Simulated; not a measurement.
## Ga2Cu: atoms shaken at random, then relaxed with the cell

Theory: DFT, PBEsol, all-electron LAPW, scalar-relativistic.

Command: `dft run input.yaml --threads 1 --pin off --max-ram 3072MiB --backend cpu --events-out ev --progress --plain --runs-dir out` The run took 13 min on 1 thread of Arm Neoverse V1 (shared host), peak memory 0.84 GiB.

```yaml
crystal:
  lattice:
    - [2.83, 0.0, 0.0]
    - [0.0, 2.83, 0.0]
    - [0.0, 0.0, 5.839]
  atoms:
    - { symbol: Ga, position: [0.56845872, 0.4633253, 0.26201488] }
    - { symbol: Ga, position: [0.4784642, 0.55116181, 0.70898073] }
    - { symbol: Cu, position: [0.03863767, 0.02336485, -0.019551] }
kpoints:
  mp_grid: { grid: [8, 8, 4] }
scf:
  occupations: { method: fermi_dirac, width: 0.05 }
hamiltonian:
  xc: pbesol
  pseudopotentials: { kind: all_electron, lapw: { basis_error: 0.001 } }
output:
  forces: true
  stress: true
relax:
  f_tol: 0.01
  max_steps: 80
  cell: {}
```

The geometry is COD entry 1524302, unchecked; take it as a test cell. The listed cell was then made from it by scaling, straining or moving an atom.

Each frame lists the cell vectors (Å), then Cartesian positions (Å) and forces (eV/Å). Free energies count from the first step, -150718.2283 eV.

The walk took 8 evaluations in all; steps that aren't listed are left out.

Step 1: E = 0.0 meV, P = -1.96 GPa

```
cell 2.8300 0.0000 0.0000 0.0000 2.8300 0.0000 0.0000 0.0000 5.8390
Ga    1.6087    1.3112    1.5299    -0.139   0.261   0.564
Ga    1.3541    1.5598    4.1397     0.329  -0.164  -0.743
Cu    0.1093    0.0661   -0.1142    -0.190  -0.097   0.179
```

Step 2: E = -68.0 meV, P = 0.59 GPa

```
cell 2.7980 0.0012 -0.0135 0.0012 2.7979 0.0137 -0.0279 0.0283 5.7277
Ga    1.5761    1.3205    1.5518    -0.059   0.154  -0.131
Ga    1.3345    1.5552    4.0032     0.191  -0.072   0.004
Cu    0.1015    0.0564   -0.1059    -0.132  -0.082   0.127
```

Step 3:

```
cell 2.7866 -0.0010 -0.0303 -0.0010 2.7867 0.0299 -0.0626 0.0617 5.7652
Ga    1.5467    1.3471    1.5526
Ga    1.3272    1.5588    4.0278
Cu    0.0906    0.0438   -0.0970
```

Step 4: E = -97.8 meV, P = 0.08 GPa

```
cell 2.7868 -0.0005 0.0095 -0.0005 2.7868 -0.0087 0.0196 -0.0180 5.7821
Ga    1.4713    1.4292    1.5495    -0.009   0.009  -0.007
Ga    1.4927    1.4097    4.0466     0.010  -0.008   0.007
Cu    0.0794    0.0357   -0.0934    -0.001  -0.002   0.000
```

Step 5: E = -98.2 meV, P = 0.14 GPa

```
cell 2.7922 0.0000 0.0055 0.0000 2.7922 -0.0050 0.0113 -0.0104 5.7629
Ga    1.4714    1.4353    1.5410    -0.001   0.001   0.004
Ga    1.4910    1.4173    4.0360     0.001  -0.001  -0.004
Cu    0.0794    0.0354   -0.0932     0.000   0.000   0.000
```

Step 6: E = -98.3 meV, P = -0.08 GPa

```
cell 2.7935 0.0003 0.0032 0.0003 2.7935 -0.0029 0.0066 -0.0060 5.7686
Ga    1.4734    1.4349    1.5434     0.001   0.000  -0.013
Ga    1.4857    1.4235    4.0392     0.001   0.000   0.010
Cu    0.0800    0.0355   -0.0937    -0.002  -0.001   0.003
```

**Question.** Give the energy and forces of step 3.

**Answer.** E = -87.1 meV, P = 0.28 GPa
```
Ga    1.5467    1.3471    1.5526    -0.046   0.093  -0.027
Ga    1.3272    1.5588    4.0278     0.102  -0.046  -0.004
Cu    0.0906    0.0438   -0.0970    -0.056  -0.046   0.031
```

**Question.** How does the relaxation end?

**Answer.** It converges, with a = 2.792 Å, b = 2.792 Å, c = 5.769 Å, α = 90.07°, β = 89.93°, γ = 90.00° for the cell as listed; within 0.05 Å it has space group P4/mmm; smaller departures are within what the tolerances leave open. The last solve (on a basis chosen afresh for the final cell, so its energy is not quite comparable) gives E = -98.3 meV, P = 0.00 GPa:
```
cell 2.7924 -0.0001 0.0018 -0.0001 2.7924 -0.0017 0.0037 -0.0034 5.7689
Ga    1.4737    1.4333    1.5428     0.001   0.000  -0.001
Ga    1.4814    1.4261    4.0395     0.000   0.000   0.001
Cu    0.0796    0.0353   -0.0933     0.000   0.000   0.000
```
